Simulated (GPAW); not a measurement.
# InAs (F-43m) in GPAW: a series of runs, part 2 of 2

GPAW 26.7.0. The steps go on from the part before.

### 4 Equation of state, SCAN+D3

run.py reads:

```python
from ase.calculators.mixing import SumCalculator
from ase.eos import EquationOfState
from ase.io import Trajectory, read
from ase.units import GPa
from dftd3.ase import DFTD3
from gpaw import GPAW, PW

atoms = read('InAs.cif')

traj = Trajectory('eos.traj', 'w')
volumes, energies = [], []
for x in [0.94, 0.96, 0.98, 1.0, 1.02, 1.04, 1.06]:
    a = atoms.copy()
    a.set_cell(atoms.cell * x**(1 / 3), scale_atoms=True)
    calc = GPAW(mode=PW(600),
                xc='MGGA_X_SCAN+MGGA_C_SCAN',
                kpts={'size': (6, 6, 6), 'gamma': True},
                occupations={'name': 'fermi-dirac', 'width': 0.05},
                nbands=18,
                convergence={'density': 1e-05, 'energy': 1e-05},
                maxiter=150,
                txt=f'eos-{x:.2f}.txt')
    a.calc = SumCalculator([calc, DFTD3(method='scan', damping='d3zero')])
    energies.append(a.get_potential_energy())
    volumes.append(a.get_volume())
    p = -a.get_stress()[:3].mean() / GPa
    calc.write(f'eos-{x:.2f}.gpw')
    traj.write(a)
    print(f'{x:.2f} {volumes[-1]:10.4f} A^3 {energies[-1]:14.6f} eV {p:9.3f} GPa', flush=True)

v0, e0, B = EquationOfState(volumes, energies, eos='birchmurnaghan').fit()
print(f'V0 = {v0:.4f} A^3, E0 = {e0:.6f} eV, B0 = {B / GPa:.2f} GPa')
```

InAs.cif reads:

```cif
data_InAs
_cell_length_a 4.26809653
_cell_length_b 4.26809653
_cell_length_c 4.26809653
_cell_angle_alpha 60.00000000
_cell_angle_beta 60.00000000
_cell_angle_gamma 60.00000000
_space_group_name_H-M_alt 'P1'
_space_group_name_Hall 'P 1'
_space_group_IT_number 1
loop_
_space_group_symop_operation_xyz
'x,y,z'
loop_
_atom_site_label
_atom_site_type_symbol
_atom_site_symmetry_multiplicity
_atom_site_Wyckoff_symbol
_atom_site_fract_x
_atom_site_fract_y
_atom_site_fract_z
_atom_site_occupancy
In1 In 1 a 0.0000000000 0.0000000000 0.0000000000 1
As1 As 1 a 0.7500000000 0.7500000000 0.7500000000 1
```

Potentials or basis: GPAW PAW data sets (gpaw-data 1.2.1), pw.

Command:

```console
$ OMP_NUM_THREADS=1 python run.py
```

Output:

```text
__  _  _
 | _ |_)|_||  |
 |__||  | ||/\| - 26.7.0

Input parameters:
  mode=PW(ecut=600.0),
  convergence={'density': 1e-05, 'energy': 1e-05},
  kpts=MonkhorstPack(size=(6, 6, 6), gamma=True),
  maxiter=150,
  nbands=18,
  occupations=Occupations(name='fermi-dirac', width=0.05),
  xc=XC(name='MGGA_X_SCAN+MGGA_C_SCAN')

Diagonalizing LCAO Hamiltonian
Converting LCAO to pw mode

                         As

       In

Atoms  # Å, Bohr magnetons
|   | symbol |        x |        y |        z |    initial magnetic moments |
|---|--------|----------|----------|----------|-----------------------------|
| 0 |     In | 0.000000 | 0.000000 | 0.000000 | ( 0.0000,  0.0000,  0.0000) |
| 1 |     As | 6.271452 | 3.620825 | 2.560310 | ( 0.0000,  0.0000,  0.0000) |

Unit cell  # Å
| periodic |        x |        y |        z |  lengths |    angles |
|----------|----------|----------|----------|----------|-----------|
|      yes | 4.180968 | 0.000000 | 0.000000 | 4.180968 | 60.000000 |
|      yes | 2.090484 | 3.620825 | 0.000000 | 4.180968 | 60.000000 |
|      yes | 2.090484 | 1.206942 | 3.413746 | 4.180968 | 60.000000 |

Number of symmetries: 24
Symmetry operations  # r_c * U_cc + t_c -> r_c
|    | kind |            matrix            |
|----|------|------------------------------|
|  0 |  E   |  1, 0, 0,  0, 1, 0,  0, 0, 1 |
|  1 |  σ   |  1, 0, 0,  0, 0, 1,  0, 1, 0 |
|  2 |  σ   |  1, 0,-1,  0, 1,-1,  0, 0,-1 |
|  3 |  C3  |  1, 0,-1,  0, 0,-1,  0, 1,-1 |
|  4 |  C3  |  1,-1, 0,  0,-1, 1,  0,-1, 0 |
|  5 |  σ   |  1,-1, 0,  0,-1, 0,  0,-1, 1 |
|  6 |  σ   |  0, 1, 0,  1, 0, 0,  0, 0, 1 |
|  7 |  C3  |  0, 1, 0,  0, 0, 1,  1, 0, 0 |
|  8 |  C2  |  0, 1,-1,  1, 0,-1,  0, 0,-1 |
|  9 |  S4  |  0, 1,-1,  0, 0,-1,  1, 0,-1 |
| 10 |  C3  |  0, 0, 1,  1, 0, 0,  0, 1, 0 |
| 11 |  σ   |  0, 0, 1,  0, 1, 0,  1, 0, 0 |
| 12 |  S4  |  0, 0,-1,  1, 0,-1,  0, 1,-1 |
| 13 |  C3  |  0, 0,-1,  0, 1,-1,  1, 0,-1 |
| 14 |  S4  |  0,-1, 1,  1,-1, 0,  0,-1, 0 |
| 15 |  C2  |  0,-1, 1,  0,-1, 0,  1,-1, 0 |
| 16 |  C3  |  0,-1, 0,  1,-1, 0,  0,-1, 1 |
| 17 |  S4  |  0,-1, 0,  0,-1, 1,  1,-1, 0 |
| 18 |  S4  | -1, 1, 0, -1, 0, 1, -1, 0, 0 |
| 19 |  C3  | -1, 1, 0, -1, 0, 0, -1, 0, 1 |
| 20 |  C3  | -1, 0, 1, -1, 1, 0, -1, 0, 0 |
| 21 |  S4  | -1, 0, 1, -1, 0, 0, -1, 1, 0 |
| 22 |  σ   | -1, 0, 0, -1, 1, 0, -1, 0, 1 |
| 23 |  C2  | -1, 0, 0, -1, 0, 1, -1, 1, 0 |

BZ-sampling:
  Number of BZ points: 216
  Number of IBZ points: 16

  Monkhorst-Pack size: [6, 6, 6]
  Monkhorst-Pack shift: [0.08333333333333333, 0.08333333333333333, 0.08333333333333333]

K-points  # in reciprocal-cell coordinates
[... 69 lines left out ...]
    charge:  0.0  # [|e|]
    compensation charges:
      type: gauss
      rc: 0.33  # [Å]
      lmax: 2
    cutoffs:
      filter: 1.87  # [Å]
      core: 2.96  # [Å]
    projectors
    | kind |    occ | energy [eV] | rcut [Å] |
    |------|--------|-------------|----------|
    |   4s |  2.000 |     -14.487 |    1.058 |
    |   4p |  3.000 |      -5.196 |    1.058 |
    |    s |        |      12.725 |    1.058 |
    |    p |        |      22.016 |    1.058 |
    |    d |        |       0.000 |    1.058 |

    Using partial waves for As as LCAO basis

Reference energy: -221478.393260  # eV

eigensolver:
  PPCG
  Converge bands: occupied
  niter=2

density mixing:
  MSR1-Mixer
  Pratt-step length: 0.05
  Maximum mixing coefficient: 0.75
  Old densities: 10
  SVD Regularization: 0.005
  Good broyden scale: 1.0
  Trust region scale: 1.0
  Backstep threshold: 4.0
  History deletion threshold: 6.0
  Fourier metric: weight=20.0, sigma=0.015

occupation numbers:
  Fermi-Dirac:
    width: 0.0500  # eV

poisson solver:
  ecut: 4800.0  # eV

xc functional:
  name: MGGA_X_SCAN+MGGA_C_SCAN with 2 nearest neighbor stencil

convergence criteria:
- Maximum integral of absolute [dens]ity change: 1e-05 electrons / valence electron
- Maximum [total energy] change in last 3 cyles: 1e-05 eV / valence electron
- Maximum integral of absolute [eigenst]ate change: 4e-08 eV^2 / valence electron
maximum number of iterations: 150

SCF iterations
|iter     | |      energy | eigst |  dens |
|---------|-|-------------|-------|-------|
|iter:   1| |  -49.116488 | -0.26 |       |
|iter:   2| |  -47.463123 | -1.33 | -1.18 |
|iter:   3| |  -47.394754 | -1.53 | -1.22 |
|iter:   4| |  -47.428317 | -1.88 | -1.61 |
|iter:   5| |  -47.437949 | -2.75 | -2.07 |
|iter:   6| |  -47.438852 | -3.95 | -2.60 |
|iter:   7| |  -47.438878 | -5.59 | -3.54 |
|iter:   8| |  -47.438887c| -6.00 | -3.78 |
|iter:   9| |  -47.438887c| -6.91 | -4.25 |
|iter:  10| |  -47.438887c| -7.83c| -4.79 |
|iter:  11| |  -47.438887c| -8.00c| -5.33c|

Converged in 11 steps
Energy contributions relative to reference atoms: (reference = -221478.393260)

Energy contributions:
  Kinetic:          37.630791
  Coulomb:         -33.574103
  Zero:              0.014303
  External:          0.000000
  Xc:              -51.509803
  Entropy:          -0.000149
  Spinorbit:         0.000000
  ----------------------------
  Free energy:     -47.438962
  Extrapolated:    -47.438887

dipole moment: (-23.486047, -13.559675, -9.588138)  # |e|*Ang

Fermi level: 5.579
Eigenvalues  # (at kpt = [0.000, 0.000, 0.000])
| band index |      eig [eV] | occ [0-2] |
|------------|---------------|-----------|
|          0 |        -9.532 |     2.000 |
|          1 |        -9.532 |     2.000 |
|          2 |        -9.532 |     2.000 |
|          3 |        -9.342 |     2.000 |
|          4 |        -9.342 |     2.000 |
|          5 |        -7.443 |     2.000 |
[... 10 lines left out ...]
|         16 |        16.521 |     0.000 |
|         17 |        16.521 |     0.000 |

Gap: 0.396 eV
Transition (v -> c):
  (s=0, k=0, n=8, [0.00, 0.00, 0.00]) -> (s=0, k=0, n=9, [0.00, 0.00, 0.00])
No difference between direct/indirect transitions

Stress tensor  # eV/Ang^3
|         x |         y |         z |
|-----------|-----------|-----------|
| -0.038373 |  0.000000 |  0.000000 |
|  0.000000 | -0.038373 |  0.000000 |
|  0.000000 |  0.000000 | -0.038373 |

# Writing to eos-0.94.gpw (mode='')
```

stdout:

```text
0.94    51.6792 A^3     -47.580577 eV     5.715 GPa
0.96    52.7787 A^3     -47.614113 eV     4.020 GPa
0.98    53.8783 A^3     -47.636544 eV     2.515 GPa
1.00    54.9778 A^3     -47.648495 eV     1.185 GPa
1.02    56.0774 A^3     -47.652904 eV     0.007 GPa
1.04    57.1770 A^3     -47.649640 eV    -1.070 GPa
1.06    58.2765 A^3     -47.639440 eV    -2.043 GPa
V0 = 56.0949 A^3, E0 = -47.652860 eV, B0 = 55.01 GPa
```

What came out:

- Equilibrium volume: 28.05 Å³/atom (rough: see the caveat)
- Bulk modulus: 55 GPa (rough)

Energy against volume, from the lowest point:
| volume (Å³/atom) | energy (meV/atom) |
| --- | --- |
| 25.840 | 36.39 |
| 26.389 | 19.57 |
| 26.939 | 8.28 |
| 27.489 | 2.22 |
| 28.039 | 0.00 |
| 28.588 | 1.65 |
| 29.138 | 6.76 |

Caveat: the PAW data sets were made with another functional, which shifts forces and pressure a little.

### 5 Band structure, vdW-DF, spin-orbit coupling, no magnetisation

run.py reads:

```python
import numpy as np
from ase.dft.bandgap import bandgap
from ase.io import read, write
from gpaw import GPAW, PW
from gpaw.spinorbit import soc_eigenstates

atoms = read('InAs.xyz')

calc = GPAW(mode=PW(600),
            xc={'name': 'vdW-DF', 'backend': 'libvdwxc'},
            kpts={'size': (6, 6, 6), 'gamma': True},
            occupations={'name': 'fermi-dirac', 'width': 0.05},
            nbands=18,
            convergence={'density': 1e-05, 'energy': 1e-05},
            maxiter=150,
            txt='gpaw.txt')
atoms.calc = calc
energy = atoms.get_potential_energy()
forces = atoms.get_forces()
calc.write('gs.gpw')
write('result.traj', atoms)
print(f'Energy: {energy:.6f} eV')
print('Forces (eV/A):')
print(forces.round(4))
print('Fermi level:', round(calc.get_fermi_level(), 4), 'eV')
print(f'Gap: {bandgap(calc)[0]:.4f} eV, direct: {bandgap(calc, direct=True)[0]:.4f} eV')

path = atoms.cell.bandpath('GXWKGLUWLK,UX', npoints=80, eps=1e-4)
bs_calc = calc.fixed_density(kpts=path, symmetry='off', nbands=30,
                             convergence={'bands': 'CBM+6.0', 'eigenstates': 1e-6}, txt='bands.txt')
bs = bs_calc.band_structure()
bs.write('bs.json')
print(f'Gap on the path: {bandgap(bs_calc)[0]:.4f} eV')

soc = soc_eigenstates(bs_calc, theta=90, phi=0)
np.savetxt('soc_bands.dat', soc.eigenvalues(), fmt='%.4f')
mesh = soc_eigenstates('gs.gpw', theta=90, phi=0)
np.savetxt('soc_mesh.dat', mesh.eigenvalues(), fmt='%.4f')
print('Fermi level with spin-orbit coupling:', round(mesh.fermi_level, 4), 'eV')
```

InAs.xyz reads:

```xyz
2
Lattice="0.0000000000 3.0180000000 3.0180000000 3.0180000000 0.0000000000 3.0180000000 3.0180000000 3.0180000000 0.0000000000" Properties=species:S:1:pos:R:3 pbc="T T T"
In     0.0000000000      0.0000000000      0.0000000000
As     4.5270000000      4.5270000000      4.5270000000
```

Command:

```console
$ OMP_NUM_THREADS=1 python run.py
```

It converged, with:

```yaml
Free_energy: -98.3720 eV
Band_gap_along_the_path: none (metal or under the smearing width)
```

Levels at the corners of the path, in eV from the Fermi level:
| point | band 16 | band 17 | band 18 | band 19 | band 20 | band 21 |
| --- | --- | --- | --- | --- | --- | --- |
| Γ | -0.23 | 0.00 | 0.00 | 0.00 | 0.00 | 3.49 |
| X | -2.45 | -2.44 | -2.44 | 1.53 | 1.53 | 2.02 |
| W | -3.05 | -3.01 | -2.91 | 4.01 | 4.19 | 4.26 |
| K | -3.37 | -2.07 | -2.06 | 2.08 | 2.08 | 4.18 |
| Γ | -0.23 | 0.00 | 0.00 | 0.00 | 0.00 | 3.49 |
| L | -1.25 | -0.98 | -0.98 | 0.91 | 0.91 | 4.50 |
| U | -3.37 | -2.07 | -2.06 | 2.08 | 2.08 | 4.18 |
| W | -3.05 | -3.01 | -2.91 | 4.01 | 4.19 | 4.26 |
| L | -1.25 | -0.98 | -0.98 | 0.91 | 0.91 | 4.50 |
| K | -3.37 | -2.07 | -2.06 | 2.08 | 2.08 | 4.18 |
| U | -3.37 | -2.07 | -2.06 | 2.08 | 2.08 | 4.18 |
| X | -2.45 | -2.44 | -2.44 | 1.53 | 1.53 | 2.02 |

Caveat: spin-orbit coupling was added after a scalar SCF, so levels and gaps hold it while energy, forces, pressure and moments don't; this program's spin-orbit splittings come out too wide for heavy elements; the PAW data sets were made with another functional, which shifts forces and pressure a little; this crystal is a semiconductor, whose small gap the functional closes, so the metal is an error of the method.

### 6 How close it comes

Step 5. A measured gap of InAs is 0.418 eV (direct; 4.2 K; a printed reference work, data compilation); the calculated 0.00 eV misses it by -0.42 eV. The value is that of vdW-DF, without temperature or zero-point motion.
